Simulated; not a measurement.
What DFT gives for TlBiS$_{2}$

```xyz
4
Lattice="2.0628 3.5729 0.0000 -2.0628 3.5729 0.0000 0.0000 -2.3820 7.3290" Properties=species:S:1:pos:R:3 pbc="T T T"
Tl    0.0000    2.3820    3.6645
Bi    0.0000    0.0000    0.0000
S     0.0000    0.0000    5.7694
S     0.0000    4.7639    1.5596
```

Single point with r2SCAN, no spin polarisation. Cutoff 500 eV, PAW datasets, 7×7×7 Γ-centred k mesh, fermi-dirac filling (width 0.1 eV).

Problem. What is the character of the valence top and the conduction bottom?

Solution. Within 0.7 eV of the edges, the states project mainly on S p (66 %) and Tl s (16 %) below the gap and on Bi p (39 %), Tl p (29 %) and S s (15 %) above it.

Problem. What do density and ELF say about some of the short contacts?

Solution. Bi–S at 2.85 Å: least valence density 0.30 e/Å³ and ELF 0.37 there. Tl–S at 3.18 Å: least valence density 0.14 e/Å³ and ELF 0.13 there, a closed-shell (ionic or weak) contact. These are pseudo-fields; inside the PAW spheres they differ from the all-electron ones.

Problem. Metal or insulator? Give the gap.

Solution. The gap is 0.61 eV, direct at the points sampled. A semilocal functional usually gives too small a gap.

Problem. How is the charge shared?

Solution. Bader charges in e: Tl +0.61, Bi +1.35, S -0.98. In the mean Bi gives up most and S takes most.

Problem. Are the atoms at rest?

Solution. Nearly at rest: the largest force is 0.035 eV/Å.

Origin: a database entry at a rescaled volume. Caveats: no spin-orbit coupling, which can shift this gap by tenths of an eV.

Time and hardware: the run behind this (4 atoms in its input) took 44 s on one thread (processor not recorded). The program was a development build.
